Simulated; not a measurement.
Runs of the program on ThSi2. It takes space group P6/mmm (No. 191, hexagonal). Conventional cell: a = 3.985 Å, b = 3.985 Å, c = 4.220 Å, α = 90.00°, β = 90.00°, γ = 120.00°. Around Th (site symmetry 6/mmm) lie 12 Si at 3.12 Å. Si (site symmetry -6m2) is surrounded by 3 Si at 2.30 Å.

| task | level | U | cell | hubbard projectors | double counting | gap on the mesh (eV) | pressure (GPa) | relaxed volume (Å³/atom) |
| --- | --- | --- | --- | --- | --- | --- | --- | --- |
| single point | LDA+U | Th f U = 2 eV | as given | ortho-atomic (the default) | fll (the default) | none | 2.9 | - |
| relaxation of cell and atoms | LDA | - | relaxed | - | - | none | 0.0 | 19.57 |
| relaxation of cell and atoms | PBEsol | - | relaxed | - | - | none | 0.0 | 19.89 |
| single point | LDA+U | Th f U = 6 eV | as given | ortho-atomic (the default) | fll (the default) | none | 6.2 | - |
| single point | LDA+U | Th f U = 4 eV | as given | ortho-atomic (the default) | fll (the default) | none | (b) | - |
| single point | LDA+U | Th f U = 5 eV | as given | ortho-atomic (the default) | fll (the default) | none | 5.4 | - |
| single point | LDA | - | as given | - | - | none | 1.4 | - |
| single point | LDA+U | Th f U = 8 eV | as given | ortho-atomic (the default) | fll (the default) | none | (a) | - |
| single point | LDA+U | Th f U = 3 eV | as given | ortho-atomic (the default) | fll (the default) | none | 3.7 | - |

Alike in all rows: potentials or basis built-in PAW; no spin polarisation; k mesh 8 × 8 × 6; cutoff (eV) 420; smearing fermi-dirac 0.05 eV.

Task: Estimate the missing entries.

Result: (a) 7.7; (b) 4.5.

Caveats: spin-orbit coupling is left out, which moves the levels of the heavy elements; the PAW data sets come from PBE, with cores solved anew for the run's functional, which leaves a small shift of forces and pressure; the magnetic or orbital state may not be the lowest (some runs); U without spin polarisation on a metal has little footing (some runs); the U is typed as a test and isn't derived for this compound (some runs); the plane-wave basis is chosen anew once the cell has moved, so the energies of steps on either side of that aren't comparable (some runs).

A k mesh can miss the band edges, and the runs leave out spin-orbit coupling on Th.

A gap of «none» marks a metal or a gap under the smearing width.

Runs at the PBE level aren't shown here.

Wall time of the runs with 3 atoms in the input: LDA single point, 1.6 s; LDA+U single point (6 runs), 2.1 to 2.9 s each; LDA cell relaxation, 6.8 s; PBEsol cell relaxation, 7.5 s. They ran on 2 threads of Arm Neoverse V2. Launch command: `dft run input.yaml --threads 2 --pin off --max-ram 5632MiB --backend cpu --events-out ev --progress --plain --runs-dir out`. Each time covers all that its run computed. The hosts were shared with other jobs. The program was a development build.
